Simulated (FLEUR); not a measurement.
Input of a FLEUR MaX-R8.1 (patched build s14) run:

File inp.xml:

```xml
<?xml version="1.0" encoding="UTF-8" standalone="no"?>
<fleurInput fleurInputVersion="0.39">
   <comment>
      HfS2                                                                                                
   </comment>
   <calculationSetup>
      <cutoffs Kmax="4.49" Gmax="13.9" GmaxXC="13.9" numbands="0"/>
      <scfLoop itmax="60" minDistance="0.00001" maxIterBroyd="15" imix="Anderson" alpha="0.05" precondParam="0.0" spinf="2.0"/>
      <coreElectrons ctail="T" frcor="F" kcrel="0" coretail_lmax="0"/>
      <xcFunctional name="pbe" relativisticCorrections="F"/>
      <magnetism jspins="1"/>
      <soc l_soc="F" theta="0.0" phi="0.0" spav="F"/>
      <expertModes spex="0" secvar="F"/>
      <geometryOptimization l_f="F" forcealpha="1.0" forcemix="BFGS" epsdisp="0.00001" epsforce="0.00001"/>
      <ldaU l_linMix="F" mixParam="0.05" spinf="1.0"/>
   </calculationSetup>
   <cell>
      <bzIntegration valenceElectrons="38.0" mode="hist" fermiSmearingEnergy="0.00183747">
         <kPointListSelection listName="default-1"/>
         <!-- k-points included here -->
         <xi:include xmlns:xi="http://www.w3.org/2001/XInclude" href="kpts.xml"> </xi:include>
      </bzIntegration>
      <!-- symmetry operations included here -->
      <xi:include xmlns:xi="http://www.w3.org/2001/XInclude" href="sym.xml"> </xi:include>
      <bulkLattice scale="1.0">
         <bravaisMatrix>
            <row-1>    6.8779684857168366     0.0000000000000000     0.0000000000000000</row-1>
            <row-2>   -3.4389842428584183     5.9564954350137267     0.0000000000000000</row-2>
            <row-3>    0.0000000000000000     0.0000000000000000    11.4433545987063034</row-3>
         </bravaisMatrix>
      </bulkLattice>
   </cell>
   <atomSpecies>
      <species name="Hafnium (Hf)" element="Hf" atomicNumber="72">
         <mtSphere radius="2.59" gridPoints="857" logIncrement="0.016"/>
         <atomicCutoffs lmax="10" lnonsphr="8"/>
         <electronConfig flipSpins="F">
            <coreConfig>(1s1/2) (2s1/2) (2p1/2) (2p3/2) (3s1/2) (3p1/2) (3p3/2) (4s1/2) (3d3/2) (3d5/2) (4p1/2) (4p3/2) (4d3/2) (4d5/2)</coreConfig>
            <valenceConfig>(5s1/2) (5p1/2) (5p3/2) (6s1/2) (4f5/2) (4f7/2) (5d3/2) (5d5/2)</valenceConfig>
            <stateOccupation state="(5d3/2)" spinUp="0.400000" spinDown="0.400000"/>
            <stateOccupation state="(5d5/2)" spinUp="0.600000" spinDown="0.600000"/>
         </electronConfig>
         <energyParameters s="6" p="6" d="5" f="4"/>
         <lo type="SCLO" l="0" n="5" eDeriv="0"/>
         <lo type="SCLO" l="1" n="5" eDeriv="0"/>
         <lo type="SCLO" l="2" n="5" eDeriv="2"/>
         <lo type="SCLO" l="3" n="4" eDeriv="2"/>
      </species>
      <species name="Sulfur (S)" element="S" atomicNumber="16">
         <mtSphere radius="1.85" gridPoints="613" logIncrement="0.019"/>
         <atomicCutoffs lmax="8" lnonsphr="6"/>
         <electronConfig flipSpins="F">
            <coreConfig>(1s1/2) (2s1/2) (2p1/2) (2p3/2)</coreConfig>
            <valenceConfig>(3s1/2) (3p1/2) (3p3/2)</valenceConfig>
            <stateOccupation state="(3p1/2)" spinUp="0.666667" spinDown="0.666667"/>
            <stateOccupation state="(3p3/2)" spinUp="1.333333" spinDown="1.333333"/>
         </electronConfig>
         <energyParameters s="3" p="3" d="3" f="4"/>
         <lo type="SCLO" l="0" n="3" eDeriv="2"/>
         <lo type="SCLO" l="1" n="3" eDeriv="2"/>
         <lo type="SCLO" l="2" n="3" eDeriv="2"/>
         <lo type="SCLO" l="3" n="4" eDeriv="2"/>
      </species>
   </atomSpecies>
   <atomGroups>
      <atomGroup species="Hafnium (Hf)">
         <relPos label="                   1">.0000000000 .0000000000 .0000000000</relPos>
         <force calculate="T" relaxXYZ="TTT"/>
      </atomGroup>
      <atomGroup species="Sulfur (S)">
         <relPos label="                   2">1.000/3.000 -1.000/3.000 .2360479500</relPos>
         <relPos label="                   3">-1.000/3.000 1.000/3.000 -.2360479500</relPos>
         <force calculate="T" relaxXYZ="TTT"/>
      </atomGroup>
   </atomGroups>
   <output dos="F" band="F" slice="F">
      <checks vchk="F" cdinf="F"/>
      <bandDOS minEnergy="-.5*Htr" maxEnergy="0.5*Htr" sigma="0.015" storeEVData="T"/>
      <vacuumDOS vacdos="F" integ="F" star="F" nstars="0" locx1="0.0" locy1="0.0" locx2="0.0" locy2="0.0" nstm="0" tworkf="0.0"/>
      <unfoldingBand unfoldBand="F" supercellX="1" supercellY="1" supercellZ="1"/>
      <plotting iplot="0" polar="F">
         <plot TwoD="T" vec1="  1.0  0.0  0.0" vec2="  0.0  1.0  0.0" vec3="  0.0  0.0  1.0" zero="  0.0  0.0  0.0" file="plot"/>
      </plotting>
      <chargeDensitySlicing numkpt="0" minEigenval="0.0" maxEigenval="0.0" nnne="0" pallst="F"/>
      <specialOutput eonly="F"/>
      <magneticCircularDichroism mcd="F" energyLo="-10.0" energyUp="0.0"/>
   </output>
  <!-- We include the file relax.xml here to enable relaxations (see documentation) -->
  <xi:include xmlns:xi="http://www.w3.org/2001/XInclude" href="relax.xml"> <xi:fallback/> </xi:include>
</fleurInput>
```

crystal.txt

```
HfS2
&input cartesian=F /
3.6396641800  0.0000000000  0.0000000000
-1.8198320900  3.1520416411  0.0000000000
0.0000000000  0.0000000000  6.0555624700
1.8897261246
1.0 1.0 1.0

3
72 0.0000000000  0.0000000000  0.0000000000
16 0.3333333333  0.6666666667  0.2360479500
16 0.6666666667  0.3333333333  0.7639520500

&kpt div1=8 div2=8 div3=5 gamma=T /
```

Contents of inp.xml (bands):

```
<?xml version="1.0" encoding="UTF-8" standalone="no"?>
<fleurInput fleurInputVersion="0.39">
   <comment>
      HfS2                                                                                                
   </comment>
   <calculationSetup>
      <cutoffs Kmax="4.49" Gmax="13.9" GmaxXC="13.9" numbands="0"/>
      <scfLoop itmax="60" minDistance="0.00001" maxIterBroyd="15" imix="Anderson" alpha="0.05" precondParam="0.0" spinf="2.0"/>
      <coreElectrons ctail="T" frcor="F" kcrel="0" coretail_lmax="0"/>
      <xcFunctional name="pbe" relativisticCorrections="F"/>
      <magnetism jspins="1"/>
      <soc l_soc="F" theta="0.0" phi="0.0" spav="F"/>
      <expertModes spex="0" secvar="F"/>
      <geometryOptimization l_f="F" forcealpha="1.0" forcemix="BFGS" epsdisp="0.00001" epsforce="0.00001"/>
      <ldaU l_linMix="F" mixParam="0.05" spinf="1.0"/>
   </calculationSetup>
   <cell>
      <bzIntegration valenceElectrons="38.0" mode="hist" fermiSmearingEnergy="0.00183747">
         <kPointListSelection listName="path-1"/>
         <!-- k-points included here -->
         <xi:include xmlns:xi="http://www.w3.org/2001/XInclude" href="kpts.xml"> </xi:include>
      </bzIntegration>
      <!-- symmetry operations included here -->
      <xi:include xmlns:xi="http://www.w3.org/2001/XInclude" href="sym.xml"> </xi:include>
      <bulkLattice scale="1.0">
         <bravaisMatrix>
            <row-1>    6.8779684857168366     0.0000000000000000     0.0000000000000000</row-1>
            <row-2>   -3.4389842428584183     5.9564954350137267     0.0000000000000000</row-2>
            <row-3>    0.0000000000000000     0.0000000000000000    11.4433545987063034</row-3>
         </bravaisMatrix>
      </bulkLattice>
   </cell>
   <atomSpecies>
      <species name="Hafnium (Hf)" element="Hf" atomicNumber="72">
         <mtSphere radius="2.59" gridPoints="857" logIncrement="0.016"/>
         <atomicCutoffs lmax="10" lnonsphr="8"/>
         <electronConfig flipSpins="F">
            <coreConfig>(1s1/2) (2s1/2) (2p1/2) (2p3/2) (3s1/2) (3p1/2) (3p3/2) (4s1/2) (3d3/2) (3d5/2) (4p1/2) (4p3/2) (4d3/2) (4d5/2)</coreConfig>
            <valenceConfig>(5s1/2) (5p1/2) (5p3/2) (6s1/2) (4f5/2) (4f7/2) (5d3/2) (5d5/2)</valenceConfig>
            <stateOccupation state="(5d3/2)" spinUp="0.400000" spinDown="0.400000"/>
            <stateOccupation state="(5d5/2)" spinUp="0.600000" spinDown="0.600000"/>
         </electronConfig>
         <energyParameters s="6" p="6" d="5" f="4"/>
         <lo type="SCLO" l="0" n="5" eDeriv="0"/>
         <lo type="SCLO" l="1" n="5" eDeriv="0"/>
         <lo type="SCLO" l="2" n="5" eDeriv="2"/>
         <lo type="SCLO" l="3" n="4" eDeriv="2"/>
      </species>
      <species name="Sulfur (S)" element="S" atomicNumber="16">
         <mtSphere radius="1.85" gridPoints="613" logIncrement="0.019"/>
         <atomicCutoffs lmax="8" lnonsphr="6"/>
         <electronConfig flipSpins="F">
            <coreConfig>(1s1/2) (2s1/2) (2p1/2) (2p3/2)</coreConfig>
            <valenceConfig>(3s1/2) (3p1/2) (3p3/2)</valenceConfig>
            <stateOccupation state="(3p1/2)" spinUp="0.666667" spinDown="0.666667"/>
            <stateOccupation state="(3p3/2)" spinUp="1.333333" spinDown="1.333333"/>
         </electronConfig>
         <energyParameters s="3" p="3" d="3" f="4"/>
         <lo type="SCLO" l="0" n="3" eDeriv="2"/>
         <lo type="SCLO" l="1" n="3" eDeriv="2"/>
         <lo type="SCLO" l="2" n="3" eDeriv="2"/>
         <lo type="SCLO" l="3" n="4" eDeriv="2"/>
      </species>
   </atomSpecies>
   <atomGroups>
      <atomGroup species="Hafnium (Hf)">
         <relPos label="                   1">.0000000000 .0000000000 .0000000000</relPos>
         <force calculate="T" relaxXYZ="TTT"/>
      </atomGroup>
      <atomGroup species="Sulfur (S)">
         <relPos label="                   2">1.000/3.000 -1.000/3.000 .2360479500</relPos>
         <relPos label="                   3">-1.000/3.000 1.000/3.000 -.2360479500</relPos>
         <force calculate="T" relaxXYZ="TTT"/>
      </atomGroup>
   </atomGroups>
   <output dos="F" band="T" slice="F">
      <checks vchk="F" cdinf="F"/>
      <bandDOS minEnergy="-.5*Htr" maxEnergy="0.5*Htr" sigma="0.015" storeEVData="T"/>
      <vacuumDOS vacdos="F" integ="F" star="F" nstars="0" locx1="0.0" locy1="0.0" locx2="0.0" locy2="0.0" nstm="0" tworkf="0.0"/>
      <unfoldingBand unfoldBand="F" supercellX="1" supercellY="1" supercellZ="1"/>
      <plotting iplot="0" polar="F">
         <plot TwoD="T" vec1="  1.0  0.0  0.0" vec2="  0.0  1.0  0.0" vec3="  0.0  0.0  1.0" zero="  0.0  0.0  0.0" file="plot"/>
      </plotting>
      <chargeDensitySlicing numkpt="0" minEigenval="0.0" maxEigenval="0.0" nnne="0" pallst="F"/>
      <specialOutput eonly="F"/>
      <magneticCircularDichroism mcd="F" energyLo="-10.0" energyUp="0.0"/>
   </output>
  <!-- We include the file relax.xml here to enable relaxations (see documentation) -->
  <xi:include xmlns:xi="http://www.w3.org/2001/XInclude" href="relax.xml"> <xi:fallback/> </xi:include>
</fleurInput>
```

Potentials or basis: all-electron, FLAPW.

Command:

```sh
$ inpgen -f crystal.txt -profile fastHighL
$ # inp.xml edited to the form shown
$ fleur
$ fleur   # second run, on inp.xml (bands)
```

Q: Estimate the band gap along the path.

A: 1.18 eV, indirect (least direct gap 1.98 eV).

Q: What does it give for the band gap on the k mesh?

A: 1.20 eV, indirect (least direct gap 1.92 eV).

Levels at the corners of the path, in eV from the valence-band top:
```csv
point,band 17,band 18,band 19,band 20,band 21,band 22
Γ,-0.06,-0.04,-0.04,2.02,2.02,2.70
M,-2.39,-1.75,-1.24,1.32,4.06,4.07
K,-2.03,-2.03,-1.63,2.62,3.74,3.74
Γ,-0.06,-0.04,-0.04,2.02,2.02,2.70
A,-1.59,-0.12,-0.12,1.99,1.99,2.95
L,-2.28,-1.06,-0.91,1.18,4.05,4.11
H,-2.03,-1.76,-1.76,2.78,3.45,3.45
A,-1.59,-0.12,-0.12,1.99,1.99,2.95
L,-2.28,-1.06,-0.91,1.18,4.05,4.11
M,-2.39,-1.75,-1.24,1.32,4.06,4.07
K,-2.03,-2.03,-1.63,2.62,3.74,3.74
H,-2.03,-1.76,-1.76,2.78,3.45,3.45
```

Caveat: spin-orbit coupling is left out, which moves the levels of the heavy elements.

**Measured values to compare with.**

From “Stress-Tuned Optical Transitions in Layered 1T-MX2 (M=Hf, Zr, Sn; X=S, Se) Crystals”, 2022, pmc:9565717, for a bulk crystal of HfS2: band gap 1.96 eV (indirect).

Against the measured gap of HfS2, 1.96 eV (indirect; quoted in “Stress-Tuned Optical Transitions in Layered 1T-MX2 (M=Hf, Zr, Sn; X=S, Se) Crystals”, 2022, pmc:9565717), the calculated 1.18 eV is off by -0.78 eV. Spin-orbit coupling on Hf is left out. The value is that of PBE, without temperature or zero-point motion. Semilocal functionals fall short of measured gaps as a rule. The cell is a database's relaxed one, not the measured one, which moves gaps too.

Run time: the PBE band structure behind this (3 atoms in its input) took 2.7 min of wall time on one thread of Intel Xeon Platinum 8259CL (Skylake/Cascade Lake). Command: `inpgen -f crystal.txt -profile fastHighL; fleur; fleur (bands)`. The host was shared, so the time is rough.
